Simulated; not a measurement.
**What a change of settings does to a run on TiRu**

The cell is COD entry 1527977, as deposited and not checked against the literature; nothing was relaxed. The listed cell was then made from it by scaling, straining or moving an atom.

First run: DFT, PBE, PAW with the program's default frozen-core files, scalar-relativistic.

Command: `dft run input.yaml --threads 1 --pin off --max-ram 2048MiB --backend cpu --events-out ev --progress --plain --runs-dir out` The run took 5.3 s on 1 thread of Arm Neoverse V1 (shared host), peak memory 0.39 GiB.

```yaml
crystal:
  lattice:
    - [3.092348257, 0.0, 0.0]
    - [0.0, 3.092348257, 0.0]
    - [0.0, 0.0, 3.092348257]
  atoms:
    - { symbol: Ti, position: [0.5, 0.5, 0.5] }
    - { symbol: Ru, position: [0.0, 0.0, 0.0] }
kpoints:
  mp_grid: { grid: [12, 12, 12] }
scf:
  occupations: { method: fermi_dirac, width: 0.05 }
hamiltonian:
  xc: pbe
  pseudopotentials: { kind: paw }
output:
  forces: true
  stress: true
  eigenvalues: true
  efg: { contact_densities: true }
```

Result: converged; pressure -2.19 GPa; no gap on the k mesh; 6 SCF iterations.

The input is then changed:

```diff
@@ -8,10 +8,10 @@
     - { symbol: Ru, position: [0.0, 0.0, 0.0] }
 kpoints:
-  mp_grid: { grid: [12, 12, 12] }
+  mp_grid: { grid: [12, 12, 12], shift: [0.5, 0.5, 0.5] }
 scf:
   occupations: { method: fermi_dirac, width: 0.05 }
 hamiltonian:
-  xc: pbe
-  pseudopotentials: { kind: paw }
+  xc: pbesol
+  pseudopotentials: { kind: paw_fr }
 output:
   forces: true
@@ -19,3 +19,6 @@
   eigenvalues: true
   efg: { contact_densities: true }
+magnetization:
+  noncollinear: true
+  spin_orbit: true
```

(1) Predict the outcome of the changed run.

## Answers

(1) It converged; pressure -9.63 GPa; no gap on the k mesh; 10 SCF iterations.
